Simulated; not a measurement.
# Si3N4: a point defect seen from the nuclei (Se on an N site), part 3 of 3

How do the nuclei near a point defect see it? The defect is Se on an N site in Si3N4 (cell charge +1), first unrelaxed. The cell is a supercell built from a COD entry (perhaps calculated rather than measured). Planned: a single point, then a relaxation, then r2SCAN.

DFT, PBE, plane-wave PAW, default files, scalar-relativistic, as far as a step names no other. The steps go on from the part before.

## 4. R2SCAN at the relaxed positions

File input.yaml:

```yaml
crystal:
  lattice:
    - [7.6044, 0.0, 0.0]
    - [-3.8022, 6.5856035805, 0.0]
    - [0.0, 0.0, 8.7189]
  atoms:
    - { symbol: Si, position: [0.6595726291, 0.1218777416, 0.0833333333] }
    - { symbol: Si, position: [0.7653656974, 0.1723321812, 0.4181890947] }
    - { symbol: Si, position: [0.7653656974, 0.1723321812, 0.748477572] }
    - { symbol: Si, position: [0.5888911233, 0.7606915172, 0.2530179905] }
    - { symbol: Si, position: [0.5962697364, 0.7693009835, 0.5833333333] }
    - { symbol: Si, position: [0.5888911233, 0.7606915172, 0.9136486762] }
    - { symbol: Si, position: [0.8324866767, 0.6043154552, 0.0833333333] }
    - { symbol: Si, position: [0.8336726819, 0.6004058146, 0.4167745413] }
    - { symbol: Si, position: [0.8336726819, 0.6004058146, 0.7498921254] }
    - { symbol: Si, position: [0.2399080207, 0.8340551306, 0.252683742] }
    - { symbol: Si, position: [0.2366031179, 0.8310292814, 0.5833333333] }
    - { symbol: Si, position: [0.2399080207, 0.8340551306, 0.9139829246] }
    - { symbol: Si, position: [0.4101923377, 0.256216185, 0.0833333333] }
    - { symbol: Si, position: [0.4185729979, 0.2394582664, 0.4201401317] }
    - { symbol: Si, position: [0.4185729979, 0.2394582664, 0.746526535] }
    - { symbol: Si, position: [0.184348407, 0.4098350749, 0.2674560725] }
    - { symbol: Si, position: [0.1770107608, 0.4061015012, 0.5833333333] }
    - { symbol: Si, position: [0.184348407, 0.4098350749, 0.8992105942] }
    - { symbol: Se, position: [-0.0050013038, 0.2039777357, 0.0833333333] }
    - { symbol: "N", position: [0.028515711, 0.3233441799, 0.4218523191] }
    - { symbol: "N", position: [0.028515711, 0.3233441799, 0.7448143476] }
    - { symbol: "N", position: [0.6622702256, 0.0155237947, 0.2597869429] }
    - { symbol: "N", position: [0.6971459556, 0.0293004213, 0.5833333333] }
    - { symbol: "N", position: [0.6622702256, 0.0155237947, 0.9068797238] }
    - { symbol: "N", position: [0.6725569665, 0.7066516432, 0.0833333333] }
    - { symbol: "N", position: [0.6753293999, 0.7034851434, 0.4171209135] }
    - { symbol: "N", position: [0.6753293999, 0.7034851434, 0.7495457532] }
    - { symbol: "N", position: [0.9780448697, 0.6806000229, 0.2479229329] }
    - { symbol: "N", position: [0.9760464352, 0.6756078263, 0.5833333333] }
    - { symbol: "N", position: [0.9780448697, 0.6806000229, 0.9187437338] }
    - { symbol: "N", position: [0.336829012, 0.9896268861, 0.0833333333] }
    - { symbol: "N", position: [0.3021344021, 0.9768373487, 0.4178897339] }
    - { symbol: "N", position: [0.3021344021, 0.9768373487, 0.7487769327] }
    - { symbol: "N", position: [0.3519643613, 0.3202627423, 0.2573500957] }
    - { symbol: "N", position: [0.3404262332, 0.3090460917, 0.5833333333] }
    - { symbol: "N", position: [0.3519643613, 0.3202627423, 0.9093165709] }
    - { symbol: "N", position: [0.66634859, 0.3463242049, 0.0833333333] }
    - { symbol: "N", position: [0.677104117, 0.3401436468, 0.4170379913] }
    - { symbol: "N", position: [0.677104117, 0.3401436468, 0.7496286754] }
    - { symbol: "N", position: [0.3282804545, 0.6645649577, 0.2477414084] }
    - { symbol: "N", position: [0.3347079141, 0.6675443997, 0.5833333333] }
    - { symbol: "N", position: [0.3282804545, 0.6645649577, 0.9189252583] }
total_charge: 1
kpoints:
  mp_grid: { grid: [3, 3, 2] }
scf:
  occupations: { method: fermi_dirac, width: 0.01 }
hamiltonian:
  xc: r2scan
  pseudopotentials: { kind: paw }
output:
  forces: true
  stress: true
  populations: true
  efg:
    quadrupole_moments_barn: { "N": 0.02044 }
    contact_densities: true
```

Started as:

```bash
$ dft run input.yaml --threads 1 --pin off --max-ram 3072MiB --backend cpu --events-out ev --progress --plain --runs-dir out
```

The log of the run:

```text
Warning: RAYON_NUM_THREADS=1 ignored (pool sized by the plan → 1); use --threads N
Engine: dft, x86_64-unknown-linux-gnu
Pseudopotentials: kind: paw
Pseudopotential: Si, paw, valence charge 4, recommended cutoff 500 eV (meta_gga), Si.paw
Pseudopotential: Se, paw, valence charge 16, recommended cutoff 500 eV (meta_gga), Se.paw
Pseudopotential: N, paw, valence charge 5, recommended cutoff 500 eV (meta_gga), N.paw
Functional definition: r2SCAN
  parameter k0 = 0.174
  parameter k1 = 0.065
  parameter a1 = 4.9479
  exchange = r2scan_x(k0 = k0, k1 = k1, a1 = a1)
  correlation = r2scan_c
Crystal: 42 atoms, lattice volume = 436.639 Å³
Basis set: ecut = 500 eV, 11023 PW (Γ), exchange–correlation on 240×240×256 points (64 copies of the dense FFT grid, shifted against one another)
Bands: 143, of which v1, the nominal top of the filled ones, is band 101 counted from 1 (100 counted from 0)
Symmetry: 2 space group operations
Space group: Pm (ITA 6), of the structure as read, at distance tolerance 7.6e-5 Å
k-points: 10 of 18 (time reversal used)
Non-local potential: Si, projectors of the file, l = 0: 2, l = 1: 2, l = 2: 2
Non-local potential: Se, projectors of the file, l = 0: 2, l = 1: 2, l = 2: 3, l = 3: 1
Non-local potential: N, projectors of the file, l = 0: 2, l = 1: 2, l = 2: 1
PAW form: soft (Blöchl's): semilocal exchange-correlation on the pseudo side does not see the compensation charge
PAW frozen core: Si, regenerated for the run's functional (the file was generated under x = pbe(κ = 0.804, μ = 0.2195149727645171), c = pbe(β = 0.06672455060314922))
PAW frozen core: Se, regenerated for the run's functional (the file was generated under x = pbe(κ = 0.804, μ = 0.2195149727645171), c = pbe(β = 0.06672455060314922))
PAW frozen core: N, regenerated for the run's functional (the file was generated under x = pbe(κ = 0.804, μ = 0.2195149727645171), c = pbe(β = 0.06672455060314922))
PAW one-centre angular grid: Si, 302 points (default); XC on 160 Gauss nodes
PAW one-centre angular grid: Se, 590 points (default); XC on 160 Gauss nodes
PAW one-centre angular grid: N, 302 points (default); XC on 160 Gauss nodes
Initial density: superposition of atomic densities (neutral atoms scaled as one to the charged cell's electrons: chi_scale 0, normalization atom), corrected by the library's trained network
Initial wavefunctions: pseudopotential atomic-orbital guess
Functional: x = r2scan, c = r2scan; τ floored in thin density (d = 2e-4 eV/Å³)
SCF iter   1: F=—  HF=-25889.564775 eV  |F-HF|=—  |Δ(HF+E_count)|=         —  Δρ=1.24e-2  dr2=7.32e-1  dr2_τ=4.96e0  ethr=1.77e-3  ⟨swp⟩=6.3  Hψ=6809  notcnv=0  defer=195
preconditioner: auto → Resta (q_TF=auto, 2.399 Å⁻¹)  ε∞=3.6  [insulator: Δε(μ)=4.562 eV  Ē_g=15.231 eV  σ=0.010 eV  W_gap=1.00  n_scr=108 (ndim 8)  ℏωp=24.6 eV  f_vac=0.026  D(μ)=0.00/eV (n_scr^D=0)  ε∞_Penn≈3.6]
SCF iter   2: F=—  HF=-25890.664725 eV  |F-HF|=—  |Δ(HF+E_count)|=    1.10e0  Δρ=6.50e-3  dr2=1.41e-1  dr2_τ=8.85e-3  ethr=3.63e-4  ⟨swp⟩=3.0  Hψ=2713  notcnv=0  defer=357
SCF iter   3: F=—  HF=-25890.650807 eV  |F-HF|=—  |Δ(HF+E_count)|=   1.39e-2  Δρ=1.72e-3  dr2=7.72e-3  dr2_τ=8.84e-4  ethr=6.98e-5  ⟨swp⟩=2.3  Hψ=1823  notcnv=0  defer=357
SCF iter   4: F=—  HF=-25890.650667 eV  |F-HF|=—  |Δ(HF+E_count)|=   1.40e-4  Δρ=3.40e-4  dr2=4.38e-4  dr2_τ=6.97e-5  ethr=3.82e-6  ⟨swp⟩=2.8  Hψ=2158  notcnv=0  defer=357
SCF iter   5: F=—  HF=-25890.650569 eV  |F-HF|=—  |Δ(HF+E_count)|=   9.80e-5  Δρ=1.29e-4  dr2=4.95e-5  dr2_τ=4.38e-6  ethr=2.17e-7  ⟨swp⟩=2.0  Hψ=2083  notcnv=0  defer=357
SCF iter   6: F=—  HF=-25890.650320 eV  |F-HF|=—  |Δ(HF+E_count)|=   2.49e-4  Δρ=2.70e-5  dr2=2.66e-6  dr2_τ=1.07e-7  ethr=2.45e-8  ⟨swp⟩=2.0  Hψ=2401  notcnv=0  defer=357
SCF iter   7: F=—  HF=-25890.650322 eV  |F-HF|=—  |Δ(HF+E_count)|=   1.89e-6  Δρ=7.14e-6  dr2=2.65e-7  dr2_τ=2.23e-8  ethr=1.32e-9  ⟨swp⟩=2.0  Hψ=1840  notcnv=0  defer=357
SCF iter   8: F=-25890.650322 eV  HF=-25890.650322 eV  |F-HF|=4.71e-8  |Δ(HF+E_count)|=   1.31e-7  Δρ=4.30e-6  dr2=7.86e-8  dr2_τ=1.18e-8  ethr=4.95e-11  ⟨swp⟩=15.8  Hψ=8666  notcnv=0
SCF 1 converged in 8 iterations: F = -25890.650322 eV  dr2 = 7.86e-8
SCF converged after 8 iterations
Free energy (F): -25890.650322 eV
Harris-Foulkes:  -25890.650322 eV  (|F-HF|=4.71e-8)
Internal energy: -25890.650322 eV  (E = F + TS)
E sigma→0 (E₀):  -25890.650322 eV
Fermi energy:    10.764483 eV
--- Per-component energies (eV) ---
[... 17 lines left out ...]
--- Forces (eV/Å), atoms counted from 1 ---
  atom   1  Si     0.06751891     0.07943277     0.00000000
  atom   2  Si    -0.02172345     0.00164181     0.02192387
  atom   3  Si    -0.02172345     0.00164181    -0.02192387
  atom   4  Si    -0.02807365     0.12877151     0.01128357
  atom   5  Si    -0.00849854     0.08032858     0.00000000
  atom   6  Si    -0.02807365     0.12877151    -0.01128357
[... 36 lines left out ...]
  max |Σ_I F_I| component: 1.19e-4 eV/Å
--- Stress (GPa, compression-positive) ---
       10.091349       1.354233       0.000000
        1.354216       3.418588       0.000000
        0.000000       0.000000       8.642839
  P = ⅓ Tr σ = 7.3843 GPa (73.843 kbar)
--- PAW observables at the nuclei: V_zz in 10²¹ V/m², potentials from the cell's mean, atoms counted from 1 ---
  atom   1  Si V_zz =    +7.101398   η = 0.0237   by run symmetry: allowed
            electrostatic potential = -1359.216328 V   contact ρ = 12782.764289 e/Å³
  atom   2  Si V_zz =    -1.321928   η = 0.5872   by run symmetry: allowed
            electrostatic potential = -1359.870879 V   contact ρ = 12782.431268 e/Å³
  atom   3  Si V_zz =    -1.321928   η = 0.5872   by run symmetry: allowed
            electrostatic potential = -1359.870879 V   contact ρ = 12782.431268 e/Å³
  atom   4  Si V_zz =    +1.296456   η = 0.7365   by run symmetry: allowed
            electrostatic potential = -1359.815877 V   contact ρ = 12782.593695 e/Å³
  atom   5  Si V_zz =    +0.603130   η = 0.6683   by run symmetry: allowed
            electrostatic potential = -1359.877583 V   contact ρ = 12782.537749 e/Å³
  atom   6  Si V_zz =    +1.296456   η = 0.7365   by run symmetry: allowed
            electrostatic potential = -1359.815877 V   contact ρ = 12782.593695 e/Å³
  atom   7  Si V_zz =    +0.618934   η = 0.4978   by run symmetry: allowed
            electrostatic potential = -1359.676648 V   contact ρ = 12782.293738 e/Å³
  atom   8  Si V_zz =    +1.135608   η = 0.4320   by run symmetry: allowed
            electrostatic potential = -1359.758979 V   contact ρ = 12782.466847 e/Å³
  atom   9  Si V_zz =    +1.135608   η = 0.4320   by run symmetry: allowed
            electrostatic potential = -1359.758979 V   contact ρ = 12782.466847 e/Å³
  atom  10  Si V_zz =    -1.983941   η = 0.8667   by run symmetry: allowed
            electrostatic potential = -1359.372382 V   contact ρ = 12782.707588 e/Å³
  atom  11  Si V_zz =    +0.695923   η = 0.6851   by run symmetry: allowed
            electrostatic potential = -1359.851520 V   contact ρ = 12782.501630 e/Å³
  atom  12  Si V_zz =    -1.983941   η = 0.8667   by run symmetry: allowed
            electrostatic potential = -1359.372382 V   contact ρ = 12782.707588 e/Å³
  atom  13  Si V_zz =    +3.518174   η = 0.7801   by run symmetry: allowed
            electrostatic potential = -1359.394152 V   contact ρ = 12782.972153 e/Å³
  atom  14  Si V_zz =    -1.237590   η = 0.6806   by run symmetry: allowed
            electrostatic potential = -1359.972266 V   contact ρ = 12782.568583 e/Å³
  atom  15  Si V_zz =    -1.237590   η = 0.6806   by run symmetry: allowed
            electrostatic potential = -1359.972266 V   contact ρ = 12782.568583 e/Å³
  atom  16  Si V_zz =    +3.842274   η = 0.6269   by run symmetry: allowed
            electrostatic potential = -1359.977664 V   contact ρ = 12783.771999 e/Å³
  atom  17  Si V_zz =    -0.955175   η = 0.9104   by run symmetry: allowed
            electrostatic potential = -1359.938098 V   contact ρ = 12782.568593 e/Å³
  atom  18  Si V_zz =    +3.842274   η = 0.6269   by run symmetry: allowed
            electrostatic potential = -1359.977664 V   contact ρ = 12783.771999 e/Å³
  atom  19  Se V_zz =   -16.831607   η = 0.2028   by run symmetry: allowed
            electrostatic potential = -4712.109254 V   contact ρ = 262658.502676 e/Å³
  atom  20  N  V_zz =    -4.382604   η = 0.3567   by run symmetry: allowed   C_q = -2.1660 MHz
            electrostatic potential = -516.543186 V   contact ρ = 1408.318850 e/Å³
  atom  21  N  V_zz =    -4.382604   η = 0.3567   by run symmetry: allowed   C_q = -2.1660 MHz
            electrostatic potential = -516.543186 V   contact ρ = 1408.318850 e/Å³
  atom  22  N  V_zz =    -5.271784   η = 0.4012   by run symmetry: allowed   C_q = -2.6055 MHz
            electrostatic potential = -516.645891 V   contact ρ = 1408.519078 e/Å³
  atom  23  N  V_zz =    -4.599279   η = 0.0019   by run symmetry: allowed   C_q = -2.2731 MHz
            electrostatic potential = -516.823332 V   contact ρ = 1408.131064 e/Å³
  atom  24  N  V_zz =    -5.271784   η = 0.4012   by run symmetry: allowed   C_q = -2.6055 MHz
            electrostatic potential = -516.645891 V   contact ρ = 1408.519078 e/Å³
  atom  25  N  V_zz =    -4.820466   η = 0.1597   by run symmetry: allowed   C_q = -2.3825 MHz
            electrostatic potential = -516.430438 V   contact ρ = 1408.221289 e/Å³
  atom  26  N  V_zz =    -4.841708   η = 0.0718   by run symmetry: allowed   C_q = -2.3930 MHz
            electrostatic potential = -516.583451 V   contact ρ = 1408.151943 e/Å³
  atom  27  N  V_zz =    -4.841708   η = 0.0718   by run symmetry: allowed   C_q = -2.3930 MHz
            electrostatic potential = -516.583451 V   contact ρ = 1408.151943 e/Å³
  atom  28  N  V_zz =    -4.783179   η = 0.1080   by run symmetry: allowed   C_q = -2.3640 MHz
            electrostatic potential = -516.340018 V   contact ρ = 1408.199816 e/Å³
  atom  29  N  V_zz =    -4.926471   η = 0.1763   by run symmetry: allowed   C_q = -2.4348 MHz
            electrostatic potential = -516.681799 V   contact ρ = 1408.131898 e/Å³
  atom  30  N  V_zz =    -4.783179   η = 0.1080   by run symmetry: allowed   C_q = -2.3640 MHz
            electrostatic potential = -516.340018 V   contact ρ = 1408.199816 e/Å³
  atom  31  N  V_zz =    -2.280750   η = 0.2677   by run symmetry: allowed   C_q = -1.1272 MHz
            electrostatic potential = -515.316911 V   contact ρ = 1408.939849 e/Å³
  atom  32  N  V_zz =    -5.198484   η = 0.0443   by run symmetry: allowed   C_q = -2.5693 MHz
            electrostatic potential = -516.576793 V   contact ρ = 1408.127746 e/Å³
  atom  33  N  V_zz =    -5.198484   η = 0.0443   by run symmetry: allowed   C_q = -2.5693 MHz
            electrostatic potential = -516.576793 V   contact ρ = 1408.127746 e/Å³
  atom  34  N  V_zz =    -5.078413   η = 0.3097   by run symmetry: allowed   C_q = -2.5099 MHz
            electrostatic potential = -516.559721 V   contact ρ = 1408.392668 e/Å³
  atom  35  N  V_zz =    -4.963630   η = 0.0760   by run symmetry: allowed   C_q = -2.4532 MHz
            electrostatic potential = -516.670945 V   contact ρ = 1408.127371 e/Å³
  atom  36  N  V_zz =    -5.078413   η = 0.3097   by run symmetry: allowed   C_q = -2.5099 MHz
            electrostatic potential = -516.559721 V   contact ρ = 1408.392668 e/Å³
  atom  37  N  V_zz =    -4.509364   η = 0.4919   by run symmetry: allowed   C_q = -2.2287 MHz
            electrostatic potential = -516.866063 V   contact ρ = 1408.320325 e/Å³
  atom  38  N  V_zz =    -4.726250   η = 0.1632   by run symmetry: allowed   C_q = -2.3359 MHz
            electrostatic potential = -517.104248 V   contact ρ = 1408.182995 e/Å³
  atom  39  N  V_zz =    -4.726250   η = 0.1632   by run symmetry: allowed   C_q = -2.3359 MHz
            electrostatic potential = -517.104248 V   contact ρ = 1408.182995 e/Å³
  atom  40  N  V_zz =    -4.253836   η = 0.1401   by run symmetry: allowed   C_q = -2.1024 MHz
            electrostatic potential = -516.741810 V   contact ρ = 1408.525689 e/Å³
  atom  41  N  V_zz =    -4.522355   η = 0.0772   by run symmetry: allowed   C_q = -2.2351 MHz
            electrostatic potential = -516.903891 V   contact ρ = 1408.366766 e/Å³
  atom  42  N  V_zz =    -4.253836   η = 0.1401   by run symmetry: allowed   C_q = -2.1024 MHz
            electrostatic potential = -516.741810 V   contact ρ = 1408.525689 e/Å³
--- Band table (eV; the first three rows and the last of 10) ---
[... 4 lines left out ...]
--- Löwdin populations: 42 sites ---
  site symbol       q [e]
[... 42 lines left out ...]
  spilling = 0.013854 (of n_electrons = 202.000000)
```

Run time: 2.2 min. Hardware: 1 thread of Intel Xeon Platinum 8488C (Sapphire Rapids), shared host; peak memory 1.9 GiB.

At the end: gap on the mesh 4.48 eV, largest force 0.343 eV/Å, pressure 7.4 GPa.

What changed since step 3 (V_zz in 10²¹ V/m²; 9 of 28 rows, with the four largest changes of size):

```csv
site,atoms,"V_zz, PBE relaxed","V_zz, r2SCAN","η, PBE relaxed","η, r2SCAN"
Se,19,-16.56,-16.83,0.21,0.20
Si16,"16, 18",3.72,3.84,0.64,0.63
Si1,1,6.96,7.10,0.02,0.02
N22,"22, 24",-5.12,-5.27,0.41,0.40
N34,"34, 36",-5.00,-5.08,0.30,0.31
Si13,13,3.51,3.52,0.75,0.78
N20,"20, 21",-4.41,-4.38,0.36,0.36
N37,37,-4.45,-4.51,0.50,0.49
N25,25,-4.77,-4.82,0.15,0.16
```

The sizes of the gradients above 0.15 moved by 1.0 % in the median, 3 % at the site that moves most (small gradients counted from 0.15; Si16, 3.72 to 3.84). The cutoff follows the datasets, from 420 to 500 eV.

## 5. From gradients to spectra (values of step 3)

¹⁴N (I = 1, Q = 20.44 mb) in zero field: pure quadrupole lines, for atoms at rest. Strengths are squared matrix elements for a powder, against the strongest line of the same site.

```csv
site,count,line (MHz),strength
N22,2,0.515,1.00
N22,2,1.64,1.00
N22,2,2.15,1.00
N34,2,0.375,1.00
N34,2,1.67,1.00
N34,2,2.04,1.00
N20,2,0.388,1.00
N20,2,1.44,1.00
N20,2,1.83,1.00
N37,1,0.549,1.00
N37,1,1.37,1.00
N37,1,1.92,1.00
N25,1,0.180,1.00
N25,1,1.68,1.00
N25,1,1.86,1.00
N29,1,0.201,1.00
N29,1,1.73,1.00
N29,1,1.94,1.00
```

## 6. Outcome

What follows sums up all 3 parts.

| quantity | value |
| --- | --- |
| state (step 3) | gap on the mesh 3.87 eV, largest force 0.005 eV/Å, pressure 12.8 GPa |
| V_zz by site, step 3 (10²¹ V/m²) | Se -16.56, Si16 3.72, Si1 6.96, N22 -5.12, N34 -5.00, Si13 3.51, N20 -4.41, N37 -4.45, … |
| largest C_Q in size, step 3 | 2.53 MHz, ¹⁴N at N22 |
| step 3 (ions relaxed) against step 2 | 12 % in the median, over a factor of two at the site that moves most (small gradients counted from 0.15; Si13, 0.73 to 3.51), with a change of sign at Si16, Si1, Si2 and others |
| step 4 (r2SCAN) against step 3 | 1.0 % in the median, 3 % at the site that moves most (small gradients counted from 0.15; Si16, 3.72 to 3.84) |

In words: The largest gradient sits at Se (3 Si at 2.20–2.30 Å; also 1 Si at 2.98 Å). The runs allow no spin. The relaxation kept the symmetry Pm, so a distorted place of lower energy may have been missed. Moves of at most 0.86 Å on relaxation changed gradients by over a factor of two in size at the worst site (12 % in the median) (gradients over 0.15 counted), so at some sites the starting positions were a poor guide. Between PBE relaxed and r2SCAN the gradients differ by up to 3 % at the worst site (1.0 % in the median). The ¹⁴N zero-field lines reach up to 2.15 MHz, for nuclei at rest; thermal motion mostly lowers such lines a little. The defect repeats with the cell of 42 atoms, so it feels its images: sites between two images don't show the values beside a lone defect, and zeros or small values of η there can come from the images' arrangement. N and Si carry a gradient in the pure host already, so the values there aren't the defect's effect alone. The relaxation keeps the site symmetry m of the start, so the impurity can move only within its mirror plane; a start off the site could end lower. A uniform background compensates the cell's charge. The cell keeps the host's lattice, where the PBE pressure is 13 GPa (in a charged cell this depends on the convention for the mean potential).

The gaps are Kohn-Sham values of a semilocal functional, not quasiparticle or optical gaps. Such gaps usually fall short of the measured ones.
